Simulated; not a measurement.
I need a surface slab of MgTl, space group Pm-3m. Use the Python package of the program (0.2.0). Settings (first run): LDA, PAW, cutoff 630 eV, 5×5×1 k-points, Gaussian smearing of 0.1 eV.

```yaml
crystal:
  lattice:
    - [3.62800, 0.00000, 0.00000]
    - [0.00000, 3.62800, 0.00000]
    - [0.00000, 0.00000, 3.62800]
  atoms:
    - { symbol: Mg, position: [0.00000, 0.00000, 0.00000] }
    - { symbol: Tl, position: [0.50000, 0.50000, 0.50000] }
```

The script, `mgtl.py`:
```python
'''Cutting and solving a surface of MgTl.'''

import warnings

import dft as az
from ase import Atoms
from ase.build import surface
import numpy as np


def main() -> None:
    warnings.simplefilter('ignore', az.DeckWarning)

    atoms = Atoms(
        ['Mg', 'Tl'],
        scaled_positions=[
            (0.0, 0.0, 0.0),
            (0.5, 0.5, 0.5),
        ],
        cell=[
            (3.628, 0.0, 0.0),
            (0.0, 3.628, 0.0),
            (0.0, 0.0, 3.628),
        ],
        pbc=True,
    )
    # the plane is named in the basis of this cell
    slab = surface(atoms, (0, 1, 0), 2, vacuum=8.0)
    slab.pbc = True

    print(slab.get_chemical_formula(), 'area {:.3f} A^2, cell height {:.2f} A'.format(np.linalg.norm(np.cross(slab.cell[0], slab.cell[1])), slab.cell[2, 2]))


    def settings(structure):
        return (
            az.Crystal.from_ase(structure).calculation()
            .functional('lda')
            .basis(630, density_ratio=4)
            .occupations('Gaussian')  # fractional filling near the Fermi level
            .mixing('anderson', preconditioner='kerker_dos')
            .scf(tolerance=1e-07)
        )


    calc = settings(slab).kpoints(5, 5, 1).electric_field(axis=3, dipole_correction=True).potential().forces()
    result = calc.run(threads=1)
    data = result.report

    print(f'slab free energy {data["free_energy_ev"]:.4f} eV, Fermi level {data["fermi_energy_ev"]:.3f} eV')
    face = data['work_function']
    print('work function (eV), upper and lower face:', *(round(face[k], 3) for k in ('phi_plus_ev', 'phi_minus_ev') if face.get(k) is not None))
    print(f'dipole {face["dipole_moment_e_ang"]:+.4f} e A')

    # two faces, so half the excess energy for each
    bulk = settings(atoms).kpoints(6, 6, 6).run(threads=1).report
    excess = data['free_energy_ev'] - bulk['free_energy_ev'] * len(slab) / len(atoms)
    area = np.linalg.norm(np.cross(slab.cell[0], slab.cell[1]))
    print(f'mean surface energy {excess / (2 * area) * 16.02177:.3f} J/m^2 ({1000 * excess / (2 * area):.1f} meV/A^2)')

    print('z (A) and force along z (eV/A)')
    for site, force in sorted(zip(result.lattice.sites, data['forces_ev_ang']), key=lambda pair: pair[0].position_ang[2]):
        print(f'{site.symbol:3s} {site.position_ang[2]:8.3f} {force[2]:9.4f}')


if __name__ == '__main__':
    main()
```

```console
$ python mgtl.py
Mg2Tl2 area 13.162 A^2, cell height 21.44 A
RunWarning: The output density's exchange-correlation potential varies sharply where the density is thin. Do not read a vacuum level from v_tot or v_xc, or from such a field of the output density. On a cell that repeats whose density bears no net charge and no dipole along the vacuum's axis use v_es (v_loc + v_h of the components); under efield.dipole_correction with no amplitude use v_es + v_field, which holds any external_charges[].barrier, or the levels of the report's work_function block, [...]
slab free energy -26095.5774 eV, Fermi level 0.708 eV
work function (eV), upper and lower face: 4.007 3.45
dipole -0.0406 e A
mean surface energy 0.765 J/m^2 (47.8 meV/A^2)
z (A) and force along z (eV/A)
Mg     8.000    0.3220
Tl     9.814   -0.4226
Mg    11.628    0.2265
Tl    13.442   -0.1260
```
(Warnings from the package without file and line, shortened.)

Notes:
- The settings weren't tested for convergence.
- For a metal this k-point mesh is coarse: on a finer one energies can move by several to tens of meV an atom and pressures by half a GPa or more, differences at one mesh by less.
- An absolute Fermi energy rests on an arbitrary zero of the periodic potential and has no direct meaning.
- Spin-orbit coupling, which matters for elements this heavy, is left out.
- The structure is a deposited one; some such entries were measured under pressure or heat, so a shift against it needn't be the functional's error alone.
- The slab is thin and cut from the structure as given; a cut can leave two unlike or polar faces, and the surface energy is then their mean. Miller indices refer to the vectors of the cell as typed, and the lattice isn't relaxed for this functional, so relaxation and surface energy can hold strain.
- The script silences the warnings on its input, which a real study should read.
- Wall time of the script: 10 s on 1 thread of Intel(R) Xeon(R) 6975P-C (Granite Rapids) (shared host), peak memory 0.59 GiB.
